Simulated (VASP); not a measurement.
## From an unnamed-code input to VASP: CuRhO2 (strained database structure)

Unnamed-code input

```yaml
crystal:
  lattice:
    - [1.5492294513, 0.8944480408, 5.698134142]
    - [-1.5492294513, 0.8944480408, 5.698134142]
    - [0.0, -1.7888960815, 5.698134142]
  atoms:
    - { symbol: Cu, position: [0.0, 0.0, 0.0] }
    - { symbol: Rh, position: [0.5, 0.5, 0.5] }
    - { symbol: O, position: [0.8926668499, 0.8926668499, 0.8926668499] }
    - { symbol: O, position: [0.1073331501, 0.1073331501, 0.1073331501] }
kpoints:
  mp_grid: { grid: [10, 10, 10] }
  band_path:
    path:
      - [0.0, 0.0, 0.0]
      - [0.5, 0.5, 0.5]
      - [0.8169065081, 0.1830934919, 0.5]
      - [0.5, -0.1830934919, 0.1830934919]
      - [0.5, 0.0, 0.0]
      - [0.341546746, -0.341546746, 0.0]
      - [0.658453254, 0.0, 0.341546746]
      - [0.5, 0.0, 0.5]
      - [0.1, 0.4, 0.4]
      - [-0.005208, 0.359375, -0.364583]
      - [0.096354, 0.421875, 0.421875]
    npoints: 1
hamiltonian:
  xc: pbe
scf:
  occupations: { method: fermi_dirac, width: 0.02 }
  n_extra_bands: 5
output:
  forces: true
  stress: true
  eigenvalues: true
```

Q: Write VASP inputs for this cell and level of theory.

A: 

INCAR

```
PREC = Accurate
NBANDS = 27
ISIF = 2
LASPH = .TRUE.
EDIFF = 1E-7
LCHARG = .FALSE.
NSW = 0
LWAVE = .FALSE.
ENCUT = 520
LREAL = .FALSE.
SIGMA = 0.02
GGA = PE
NELM = 120
ISMEAR = -1
IBRION = -1
```

KPOINTS

```
KPOINTS created by Atomic Simulation Environment
0
Gamma
10 10 10
0 0 0
```

KPOINTS_OPT

```
special points
11
Reciprocal
0.0000000000 0.0000000000 0.0000000000 1
0.5000000000 0.5000000000 0.5000000000 1
0.8169065081 0.1830934919 0.5000000000 1
0.5000000000 -0.1830934919 0.1830934919 1
0.5000000000 0.0000000000 0.0000000000 1
0.3415467460 -0.3415467460 0.0000000000 1
0.6584532540 0.0000000000 0.3415467460 1
0.5000000000 0.0000000000 0.5000000000 1
0.1000000000 0.4000000000 0.4000000000 1
-0.0052080000 0.3593750000 -0.3645830000 1
0.0963540000 0.4218750000 0.4218750000 1
```

POSCAR

```
Cu Rh O
 1.0000000000000000
     1.5492294513191525    0.8944480407722755    5.6981341419973832
    -1.5492294513191525    0.8944480407722755    5.6981341419973832
     0.0000000000000000   -1.7888960814945511    5.6981341420052321
 Cu  Rh  O
   1   1   2
Cartesian
 -0.0000000000000000  0.0000000000000000 -0.0000000000000000
 -0.0000000000000000  0.0000000000249999  8.5472012129999975
 -0.0000000000000000  0.0000000000446333 15.2596063644568094
 -0.0000000000000000  0.0000000000053667  1.8347960615431891
```

VASP ran with the recommended PBE PAW datasets (38 valence electrons in the cell). Other inputs would serve too.

```csv
,unnamed code,VASP
gap between bands v and c,0.67 eV,0.67 eV
least direct gap,1.02 eV,1.01 eV
pressure,2.6 GPa,3.1 GPa
largest force,0.08 eV/Å,0.16 eV/Å
```

The two codes use different PAW datasets and cutoffs. VASP's cell holds 38 valence electrons and the unnamed code's 48. The unnamed code's stress includes a Pulay correction; VASP's doesn't.

The PBE single point behind this (4 atoms in its input) took 7.7 min (wall time) on one MPI rank of Intel Xeon Platinum 8488C. Command: `mpirun -np 1 vasp_std`. The host was shared, so the time is rough.
